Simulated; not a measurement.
# Checking a converged run of NiPtF₆

We look at NiPtF₆: the coordinates of a database entry, unrelaxed (space group R-3), with 8 atoms per cell. Forces or pressure are large there, so the entry is far from the computed equilibrium and may be faulty or of a sample under other conditions. Source: COD entry 1536617, which need not be the ambient phase.

The calculation used DFT, PBE, PAW, plane waves, scalar-relativistic (development build ahead of 0.2.0).

```yaml
crystal:
  lattice:
    - [2.46500103, 1.42316901, 4.56]
    - [-2.46500103, 1.42316901, 4.56]
    - [0.0, -2.84633802, 4.56]
  atoms:
    - { symbol: Ni, position: [0.5, 0.5, 0.5], spin: 2.0 }
    - { symbol: F, position: [0.118, 0.373, 0.758] }
    - { symbol: F, position: [0.373, 0.758, 0.118] }
    - { symbol: F, position: [0.758, 0.118, 0.373] }
    - { symbol: F, position: [0.882, 0.627, 0.242] }
    - { symbol: F, position: [0.627, 0.242, 0.882] }
    - { symbol: F, position: [0.242, 0.882, 0.627] }
    - { symbol: Pt, position: [0.0, 0.0, 0.0] }
  symmetry: { detect: false, time_reversal: true }
magnetization:
  spin_polarized: true
hamiltonian:
  xc: pbe
  pseudopotentials: { kind: paw }
basis:
  ecutwfc: 420
kpoints:
  mp_grid: { grid: [5, 5, 5] }
scf:
  occupations: { method: gaussian, width: 0.05 }
  lower_state_search: "off"
output:
  forces: true
  stress: true
```

Launched as:
```sh
dft run input.yaml --threads 2 --pin off --max-ram 5120MiB --backend cpu --events-out ev --progress --plain --runs-dir out
```

Time: 89 s on 2 threads of Intel(R) Xeon(R) Processor @ 2.50GHz (Skylake/Cascade Lake), on a shared host, peak memory 0.67 GiB.

The end of the output:

```
SCF converged after 16 iterations
Magnetization: 2.0000 μB (40.0000 up, 38.0000 down)
Absolute magnetization: 2.0678 μB (∫|ρ↑−ρ↓|, with the PAW one-centre terms)
Spin contamination: 0.0075 ħ² per cell (⟨S²⟩ above its minimum at these occupations)
Per-site moments (μB) at R_I (Å): [(1.5936, 0.8076), (0.0434, 0.7837), (0.0434, 0.7837), (0.0434, 0.7837), (0.0434, 0.7837), (0.0434, 0.7837), (0.0434, 0.7837), (0.0550, 0.7837)]
Free energy (F): -23207.828184 eV
Harris-Foulkes:  -23207.828184 eV  (|F-HF|=7.79e-10)
Internal energy: -23207.828184 eV  (E = F + TS)
E sigma→0 (E₀):  -23207.828184 eV
Fermi energy:    6.879010 eV
--- Forces (eV/Å), atoms counted from 1 ---
  atom   1  Ni     0.00000007     0.00000095     0.00000402
  atom   2  F     -0.82254650     0.92682792     0.68916626
  atom   3  F      1.21392716     0.24893069     0.68916508
  atom   4  F     -0.39138331    -1.17575969     0.68916618
  atom   5  F      0.82254010    -0.92682790    -0.68916578
  atom   6  F     -1.21392512    -0.24892688    -0.68916471
  atom   7  F      0.39138629     1.17575455    -0.68916573
  atom   8  Pt    -0.00000003     0.00000050     0.00000257
--- Stress (GPa, compression-positive) ---
       15.123370      -0.000002      -0.000005
        0.000002      15.123376       0.000001
       -0.000005       0.000001      14.304674
  P = ⅓ Tr σ = 14.8505 GPa (148.505 kbar)
```

A semilocal functional without U tends to delocalise d and f electrons, and can give a metal where the real compound is an insulator. Gaps of semilocal functionals run low against measured ones. With one magnetic atom in the cell its copies can only be parallel; orders in a larger cell may lie lower.

Site moments are taken inside atomic spheres and don't add up to the total.

**Question.** The run converged. Is this the lowest state of the cell, and if not, what lies lower and how is it reached?

**Answer.** No lower state turned up: it is the lowest of 2 states reached by 11 converged runs, and the next lies 131 meV/atom higher (non-magnetic (no spin polarisation), no gap on the k-mesh). That doesn't prove a ground state. Only collinear orders within this cell were tried; the true ground state may need a larger cell.
